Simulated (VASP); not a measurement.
# TiH2 (I4/mmm) in VASP: a series of runs

The runs below take TiH2 through single point, with PBE.

Program: VASP 6.6.1. These are calculated values, not measurements. Logs are shortened: lines on timing, memory, paths and dates and some standing lists are left out, and cuts for length are marked.

**1. The crystal as given**

The structure is tetragonal, space group I4/mmm (No. 139). The conventional cell has a = 3.193 Å, b = 3.193 Å, c = 4.267 Å, α = 90.00°, β = 90.00°, γ = 90.00°. Around Ti (site symmetry 4/mmm) lie 8 H at 1.92 Å. H (site symmetry -4m2) is surrounded by 4 Ti at 1.92 Å and 2 H at 2.13 Å.

**2. Single point, PBE**

The input, INCAR:

```
SYSTEM = TiH2
  PREC = Accurate
  ENCUT = 400
  EDIFF = 1E-6
  ISMEAR = -1
  SIGMA = 0.15
  LREAL = .False.
  LASPH = .False.
  NELM = 100
  ALGO = Normal
  ISIF = 2
  LWAVE = .False.
  LCHARG = .False.
  GGA = PE
  NBANDS = 14
  ADDGRID = .False.
```

The input, KPOINTS:

```
Automatic mesh
0
Gamma
  8 8 8
  0 0 0
```

The input, POSCAR:

```
TiH2
1.0
   -1.5965000000      1.5965000000      2.1335000000
    1.5965000000     -1.5965000000      2.1335000000
    1.5965000000      1.5965000000     -2.1335000000
Ti H
1 2
Direct
    0.0000000000      0.0000000000      0.0000000000
    0.2500000000      0.7500000000      0.5000000000
    0.7500000000      0.2500000000      0.5000000000
```

Potentials or basis: VASP PAW PBE potentials, release 64 (Ti_sv, H).

Launch:

```sh
$ cat potpaw_PBE.64/Ti_sv/POTCAR potpaw_PBE.64/H/POTCAR > POTCAR
$ mpirun -np 1 vasp_std > vasp.out
```

OUTCAR:

```text
SYSTEM = TiH2
   PREC = Accurate
   ENCUT = 400
   EDIFF = 1E-6
   ISMEAR = -1
   LREAL = .False.
   LASPH = .False.
   NELM = 100
   ISIF = 2
   GGA = PE

 Found     59 irreducible k-points:

 Following reciprocal coordinates:
            Coordinates               Weight
  0.000000  0.000000  0.000000      1.000000
  0.125000  0.000000  0.000000      8.000000
  0.250000  0.000000  0.000000      8.000000
  0.375000  0.000000  0.000000      8.000000
  0.500000  0.000000  0.000000      4.000000
  0.125000  0.125000  0.000000      8.000000
   k-points           NKPTS =     59   k-points in BZ     NKDIM =     59   number of bands    NBANDS=     14
   number of dos      NEDOS =    301   number of ions     NIONS =      3
   total plane-waves  NPLWV =   8000
   dimension x,y,z NGX =    20 NGY =   20 NGZ =   20
   dimension x,y,z NGXF=    40 NGYF=   40 NGZF=   40
   ions per type =               1   2
   NGX,Y,Z   is equivalent  to a cutoff of  10.70, 10.70, 10.70 a.u.
   NGXF,Y,Z  is equivalent  to a cutoff of  21.41, 21.41, 21.41 a.u.
 SYSTEM =  TiH2
   PREC   = accura    normal or accurate (medium, high low for compatibility)
   ISTART =      0    job   : 0-new  1-cont  2-samecut
   ICHARG =      2    charge: 1-file 2-atom 10-const
   ISPIN  =      1    spin polarized calculation?
   LNONCOLLINEAR =      F non collinear calculations
   LSORBIT =      F    spin-orbit coupling
   LASPH  =      F    aspherical Exc in radial PAW
   ENCUT  =  400.0 eV  29.40 Ry    5.42 a.u.   5.07  5.07  5.07*2*pi/ulx,y,z
   NELM   =    100;   NELMIN=  2; NELMDL= -5     # of ELM steps
   EDIFF  = 0.1E-05   stopping-criterion for ELM
   LREAL  =      F    real-space projection
   EDIFFG = 0.1E-04   stopping-criterion for IOM
   NSW    =      0    number of steps for IOM
   IBRION =     -1    ionic relax: 0-MD 1-quasi-New 2-CG
   NFREE  =      0    steps in history (QN), initial steepest desc. (CG)
   ISIF   =      2    stress and relaxation
   ISYM   =      2    0-nonsym 1-usesym 2-fastsym
   POTIM  = 0.5000    time-step for ionic-motion
   TEBEG  =    0.0;   TEEND  =   0.0 temperature during run
   PSTRESS=    0.0 pullay stress
   NELECT =      14.0000    total number of electrons
   NUPDOWN=      -1.0000    fix difference up-down
   EMIN   =  10.00;   EMAX   =-10.00  energy-range for DOS
   EFERMI =   0.00;   METHOD = LEGACY
   ISMEAR =    -1;   SIGMA  =   0.15  broadening in eV -4-tet -1-fermi 0-gaus
   EFERMI_NEDOS =   21; number of points for ismear=-14 and -15
   IALGO  =     38    algorithm
   IMIX   =      4    mixing-type and parameters
     AMIX     =   0.40;   BMIX     =  1.00
     AMIX_MAG =   1.60;   BMIX_MAG =  1.00
  volume/ion in A,a.u.               =       7.25        48.93
  Fermi-wavevector in a.u.,A,eV,Ry     =   1.413472  2.671076 27.183139  1.997904
  Thomas-Fermi vector in A             =   2.535114
   LORBIT       =      0    0 simple, 1 ext, 2 COOP (PROOUT), +10 PAW based schemes
   GGA     = PE    functional components
   LHFCALC =     F    Hartree Fock is set to
   AEXX    =    0.0000 exact exchange contribution
   IVDW    =     0    specifies the selected vdW correction
   LEPSILON=     F    determine dielectric tensor
   LRPA    =     F    only Hartree local field effects (RPA)
 non-spin polarized calculation
  energy-cutoff  :      400.00
  volume of cell :       21.75
 maximum number of plane-waves:       409
   NGX = 11   NGY = 11   NGZ = 11

 number of electron      14.0000014 magnetization

 Free energy of the ion-electron system (eV)
  ---------------------------------------------------
  ext. energy  EPLUGINS =         0.00000000
  ---------------------------------------------------
  free energy    TOTEN  =       -16.11398770 eV

  energy without entropy =      -16.01480111  energy(sigma->0) =      -16.06439441

 E-fermi :   7.7211     XC(G=0): -11.5315

 val. band max:        7.7006851452   @ k =  -0.1250   0.3750   0.1250
 cond. band min:       7.7231656586   @ k =   0.1250   0.0000   0.0000
 fundamental gap:      0.0224805134
 Fermi energy:         7.7211462799

 k-point     1 :       0.0000    0.0000    0.0000
  band No.  band energies     occupation
      1     -49.5129      2.00000
      2     -25.6021      2.00000
      3     -25.6021      2.00000
      4     -25.5904      2.00000
      5      -2.7631      2.00000
      6       7.3921      1.79933
      7       7.3921      1.79933
      8       7.6771      1.14571
      9       8.2488      0.05762
     10       9.0094      0.00037
     11       9.4047      0.00003
     12      21.8805      0.00000
     13      23.2952      0.00000
     14      23.2952      0.00000

 k-point     2 :       0.1250    0.0000    0.0000
  band No.  band energies     occupation
      1     -49.5044      2.00000
      2     -25.6568      2.00000
      3     -25.6112      2.00000
      4     -25.5994      2.00000
      5      -2.3864      2.00000
      6       5.6646      2.00000
      7       7.5259      1.57218
      8       7.7232      0.99327
      9       8.9582      0.00052
     10       9.3032      0.00005
     11      10.3168      0.00000
     12      19.6190      0.00000
     13      23.0029      0.00000
     14      23.3817      0.00000
[... 37 lines left out ...]
      1     -49.4562      2.00000
      2     -25.9874      2.00000
      3     -25.6645      2.00000
      4     -25.6299      2.00000
      5       0.4619      2.00000
      6       2.5566      2.00000
      7       7.3763      1.81764
      8       7.8080      0.71839
      9       9.9102      0.00000
     10      10.0987      0.00000
     11      12.4874      0.00000
     12      14.5664      0.00000
     13      20.7950      0.00000
     14      20.9583      0.00000

 k-point     6 :       0.1250    0.1250    0.0000
  band No.  band energies     occupation
      1     -49.4919      2.00000
      2     -25.7297      2.00000
      3     -25.6416      2.00000
      4     -25.6051      2.00000
      5      -1.7740      2.00000
      6       4.4868      2.00000
      7       7.6344      1.28137
      8       7.9170      0.42640
      9       8.8610      0.00100
     10       9.3448      0.00004
     11      11.7738      0.00000
     12      18.2503      0.00000
     13      21.3828      0.00000
     14      21.4848      0.00000

 [... further k-points ...]

------------------------ aborting loop because EDIFF is reached ----------------------------------------

  FORCE on cell =-STRESS in cart. coord.  units (eV):
  Direction    XX          YY          ZZ          XY          YZ          ZX
  --------------------------------------------------------------------------------------
  -------------------------------------------------------------------------------------
  Total       -0.3103122     -0.3103122     -0.0630192      0.0000000      0.0000000      0.0000000
  in kB      -22.8569885    -22.8569885     -4.6418721      0.0000000      0.0000000      0.0000000
  external PRESSURE =     -16.7852830 kB  Pullay stress =       0.0000000 kB

 VOLUME and BASIS-vectors are now :
 -----------------------------------------------------------------------------
  energy-cutoff  :      400.00
  volume of cell :       21.75
      direct lattice vectors                 reciprocal lattice vectors
    -1.596500000  1.596500000  2.133500000     0.000000000  0.313185092  0.234356691
     1.596500000 -1.596500000  2.133500000     0.313185092  0.000000000  0.234356691
     1.596500000  1.596500000 -2.133500000     0.313185092  0.313185092  0.000000000

 POSITION                                       TOTAL-FORCE (eV/Angst)
 -----------------------------------------------------------------------------------
      0.00000      0.00000      0.00000         0.000000     -0.000000     -0.000000
      1.59650     -0.00000      1.06675         0.000000     -0.000000      0.000000
     -0.00000      1.59650      1.06675        -0.000000      0.000000     -0.000000
 -----------------------------------------------------------------------------------
    total drift:                               -0.000000     -0.000000      0.000000

  FREE ENERGIE OF THE ION-ELECTRON SYSTEM (eV)
  ---------------------------------------------------
  free  energy   TOTEN  =       -16.1139877027 eV

  energy  without entropy=      -16.0148011147  energy(sigma->0) =      -16.06439441
```

stdout:

```text
POSCAR found type information on POSCAR TiH
 POSCAR found :  2 types and       3 ions
 scaLAPACK will be used
 LDA part: xc-table for (Slater+PW92), standard interpolation
 POSCAR, INCAR and KPOINTS ok, starting setup
 FFT: planning ... GRIDC
 FFT: planning ... GRID_SOFT
 FFT: planning ... GRID
 WAVECAR not read
 entering main loop
```

It took 7.9 s on 1 thread of AMD EPYC 7R13 (Zen 3), shared host; peak memory 0.1 GiB.

The run converged, but some of its settings lie outside the range that counts as converged, so its numbers aren't taken as properties of the crystal.

Results:

```
Free energy            : -16.1140 eV
Pressure               : -1.7 GPa
Band gap on the k mesh : none (metal or under the smearing width)
```

**3. Single point, PBE**

The input, INCAR:

```
SYSTEM = TiH2
  PREC = Normal
  ENCUT = 400
  EDIFF = 1E-4
  ISMEAR = -1
  SIGMA = 0.15
  LREAL = Auto
  LASPH = .True.
  NELM = 100
  ALGO = Normal
  ISIF = 2
  LWAVE = .False.
  LCHARG = .False.
  GGA = PE
  NBANDS = 14
  ADDGRID = .False.
```

KPOINTS is that of step 2.

POSCAR is that of step 2.

Potentials or basis: VASP PAW PBE potentials, release 64 (Ti_sv, H).

Launch:

```sh
$ cat potpaw_PBE.64/Ti_sv/POTCAR potpaw_PBE.64/H/POTCAR > POTCAR
$ mpirun -np 1 vasp_std > vasp.out
```

It took 7.3 s on 1 thread of AMD EPYC 7R13 (Zen 3), shared host; peak memory 0.09 GiB.

The run converged, but some of its settings lie outside the range that counts as converged, so its numbers aren't taken as properties of the crystal.

What came out:

* Free energy: -16.1131 eV
* Pressure: -1.7 GPa
* Band gap on the k mesh: none (metal or under the smearing width)

**4. Single point, PBE**

The input, INCAR:

```
SYSTEM = TiH2
  PREC = Accurate
  ENCUT = 300
  EDIFF = 1E-6
  ISMEAR = -1
  SIGMA = 0.15
  LREAL = .False.
  LASPH = .True.
  NELM = 100
  ALGO = Normal
  ISIF = 2
  LWAVE = .False.
  LCHARG = .False.
  GGA = PE
  NBANDS = 14
  ADDGRID = .False.
```

The input, KPOINTS:

```
Automatic mesh
0
Gamma
  10 10 10
  0 0 0
```

POSCAR is that of step 3.

Launch:

```sh
$ cat potpaw_PBE.64/Ti_sv/POTCAR potpaw_PBE.64/H/POTCAR > POTCAR
$ mpirun -np 1 vasp_std > vasp.out
```

Wall time 11 s (1 thread of AMD EPYC 7R13 (Zen 3), shared host); peak memory 0.1 GiB.

These settings aren't checked as converged: the numbers below hold their error.

What came out:

```
Free energy            : -16.0912 eV
Band gap on the k mesh : none (metal or under the smearing width)
```

Caveat: the cutoff is under 1.25 times the usual one of these potentials, so pressure, stress and relaxed cells hold a basis-set (Pulay) error.

**5. Single point, PBE**

INCAR, as its differences from that of step 4:

```diff
@@ -2,3 +2,3 @@
   PREC = Accurate
-  ENCUT = 300
+  ENCUT = 500
   EDIFF = 1E-6
```

The input, KPOINTS:

```
Automatic mesh
0
Gamma
  8 8 8
  0 0 0
```

POSCAR is that of step 4.

Launch:

```sh
$ cat potpaw_PBE.64/Ti_sv/POTCAR potpaw_PBE.64/H/POTCAR > POTCAR
$ mpirun -np 1 vasp_std > vasp.out
```

It took 13 s on 1 thread of AMD EPYC 7R13 (Zen 3), shared host; peak memory 0.12 GiB.

The run converged, but some of its settings lie outside the range that counts as converged, so its numbers aren't taken as properties of the crystal.

What came out:

| Property | Result |
| --- | --- |
| Free energy | -16.1281 eV |
| Pressure | -0.7 GPa |
| Band gap on the k mesh | none (metal or under the smearing width) |

**6. Single point, PBE**

INCAR, as its differences from that of step 5:

```diff
@@ -2,3 +2,3 @@
   PREC = Accurate
-  ENCUT = 500
+  ENCUT = 350
   EDIFF = 1E-6
```

The input, KPOINTS:

```
Automatic mesh
0
Gamma
  10 10 10
  0 0 0
```

POSCAR is that of step 5.

Potentials or basis: VASP PAW PBE potentials, release 64 (Ti_sv, H).

Launch:

```sh
$ cat potpaw_PBE.64/Ti_sv/POTCAR potpaw_PBE.64/H/POTCAR > POTCAR
$ mpirun -np 1 vasp_std > vasp.out
```

It took 14 s on 1 thread of AMD EPYC 7R13 (Zen 3), shared host; peak memory 0.1 GiB.

These settings aren't checked as converged: the numbers below hold their error.

What came out:

- Free energy: -16.1013 eV
- Pressure: -2.3 GPa
- Band gap on the k mesh: none (metal or under the smearing width)
